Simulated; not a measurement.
# ThBr$_{4}$ in the program, settings compared

The command:

```bash
dft run input.yaml --threads 1 --pin off --max-ram 2560MiB --backend cpu --events-out ev --progress --plain --runs-dir out
```

Input:

```yaml
crystal:
  lattice:
    - [-4.544877, 4.544877, 4.029165]
    - [4.544877, -4.544877, 4.029165]
    - [4.544877, 4.544877, -4.029165]
  atoms:
    - { symbol: Th, position: [0.0, 0.0, 0.0] }
    - { symbol: Th, position: [0.75, 0.25, 0.5] }
    - { symbol: Br, position: [0.195, 0.917, 0.278] }
    - { symbol: Br, position: [0.667, 0.889, 0.222] }
    - { symbol: Br, position: [0.639, 0.917, 0.722] }
    - { symbol: Br, position: [0.667, 0.445, 0.778] }
    - { symbol: Br, position: [0.555, 0.333, 0.222] }
    - { symbol: Br, position: [0.083, 0.805, 0.722] }
    - { symbol: Br, position: [0.111, 0.333, 0.778] }
    - { symbol: Br, position: [0.083, 0.361, 0.278] }
  symmetry: { tolerance: 0.0003 }
kpoints:
  mp_grid: { grid: [3, 3, 3], shift: [0, 0, 0] }
magnetization:
  spin_polarized: false
scf:
  occupations: { method: fermi_dirac }
hamiltonian:
  pseudopotentials: { kind: paw }
  xc: r2scan
basis:
  ecutwfc: 500
output:
  forces: true
  stress: true
  eigenvalues: true
```

Origin of the cell: a database entry, scaled a little.

The smearing width isn't typed, so it takes its default of 0.1 eV.

Output of this run (shortened):

```
Pseudopotentials: kind: paw
Pseudopotential: Th, paw, valence charge 12, recommended cutoff 500 eV (meta_gga), Th.paw
Pseudopotential: Br, paw, valence charge 7, recommended cutoff 500 eV (meta_gga), Br.paw
Functional definition: r2SCAN
  exchange = r2scan_x(k0 = k0, k1 = k1, a1 = a1)
  correlation = r2scan_c
Crystal: 10 atoms, lattice volume = 332.904 Å³
Basis set: ecut = 500 eV, 8411 PW (Γ), exchange–correlation on 240×240×240 points (64 copies of the dense FFT grid, shifted against one another)
Bands: 50, of which v1, the nominal top of the filled ones, is band 40 counted from 1 (39 counted from 0)
Symmetry: 16 space group operations
Space group: I41/amd (ITA 141), of the structure as read, at distance tolerance 2.1e-3 Å
[… 7 lines left out …]
Initial density: superposition of atomic densities (neutral atoms: chi_scale 0, normalization atom), corrected by the library's trained network
Functional: x = r2scan, c = r2scan; τ floored in thin density (d = 2e-4 eV/Å³)
SCF iter   1: F=—  HF=-48849.156402 eV  Δρ=6.21e-3  dr2=3.60e-1  dr2_τ=7.68e-2
SCF iter   2: F=—  HF=-48849.238364 eV  Δρ=2.16e-3  dr2=1.25e-2  dr2_τ=5.35e-3
SCF iter   3: F=—  HF=-48849.245885 eV  Δρ=1.09e-3  dr2=2.15e-3  dr2_τ=1.14e-4
SCF iter   4: F=—  HF=-48849.248016 eV  Δρ=1.12e-4  dr2=6.23e-5  dr2_τ=3.29e-6
SCF iter   5: F=—  HF=-48849.247984 eV  Δρ=2.60e-5  dr2=2.74e-6  dr2_τ=1.31e-7
SCF iter   6: F=—  HF=-48849.247986 eV  Δρ=5.03e-6  dr2=1.92e-7  dr2_τ=9.72e-9
SCF iter   7: F=-48849.247986 eV  HF=-48849.247986 eV  Δρ=1.22e-6  dr2=8.53e-9  dr2_τ=5.78e-10
SCF 1 converged in 7 iterations: F = -48849.247986 eV  dr2 = 8.53e-9
SCF converged after 7 iterations
Free energy (F): -48849.247986 eV
Harris-Foulkes:  -48849.247986 eV  (|F-HF|=1.43e-9)
Internal energy: -48849.247986 eV  (E = F + TS)
E sigma→0 (E₀):  -48849.247986 eV
Fermi energy:    5.383898 eV
--- Per-component energies (eV) ---
  E_band       = -384.702650
  E_kinetic    = 1544.114726
  E_local      = -3409.395447  (includes V_loc(G=0)·N_el)
  E_nonlocal   = 880.979609
  E_hartree    = 1011.421533
  E_xc         = -2759.674965
  E_vxc        = -1316.453157  (∫ρ·V_xc dr)
  E_paw        = -42314.084609  (= ΣΔE_a)
  E_vpaw       = -172.727193  (= ΣTr[D̂ρ^β])
  E_aug_tail   = -0.000001  (compensation charges beyond the density's cutoff)
  E_vtau       = 65.937669  (kinetic-family band-sum trace: ∫τ·v_τ [+ j·A + Jᵃ·Aᵃ] dr)
  E_ewald      = -3801.638881
  E_core_change = -0.969951  (= ΣΔE_core)
  E_smearing   = -0.000000  (= −TS)
  Σ components = -48849.247986   (vs F -48849.247986, Δ=0.00e0)
--- Forces (eV/Å), atoms counted from 1 ---
  atom   1  Th     0.000000    -0.000000     0.000000
  atom   2  Th     0.000000     0.000000     0.000000
[… 3 lines left out …]
  atom   6  Br     2.587217    -0.000000    -1.011234
  atom   7  Br     0.000000    -2.587217     1.011234
  atom   8  Br    -2.587217    -0.000000     1.011234
  atom   9  Br     0.000000     2.587217     1.011234
  atom  10  Br     2.587217    -0.000000     1.011234
  max |Σ_I F_I| component: 4.51e-16 eV/Å
--- Stress (GPa, compression-positive) ---
       10.401187       0.000000       0.000000
        0.000000      10.401187      -0.000000
        0.000000       0.000000       3.272896
  P = ⅓ Tr σ = 8.0251 GPa (80.251 kbar)
```

The same input was run again with these changes:

1. `hamiltonian.hubbard` default → { sites: [{ species: Th, l: f, u_eff: 8.0 }], double_counting: fll }
2. `hamiltonian.xc` r2scan → pbe
3. `scf.mixing.preconditioner` default → none
4. `scf.occupations.method` fermi_dirac → methfessel_paxton; `scf.occupations.width` default → 0.01

```csv
run,end,SCF iterations,P (GPa),max force component (eV/Å),moment (μB),ΔE(σ→0) (meV/atom)
base,converged,7,8.03,2.587,–,0
1,converged,8,10.75,3.216,–,–
2,converged,7,8.28,2.461,–,–
3,converged,7,8.03,2.587,–,0.00
4,converged,7,8.03,2.587,–,0.00
```

Energies are compared only where functional, datasets, charge and starting cell are the same.

Caveats of the base run: no spin-orbit coupling, though heavy elements are present; the database entry stands far from equilibrium and may be faulty.

The base run ran for 21 s on 1 thread of Intel(R) Xeon(R) Platinum 8259CL CPU @ 2.50GHz (Skylake/Cascade Lake), with other jobs on the host, peak memory 1.6 GiB, from the program's own first density.
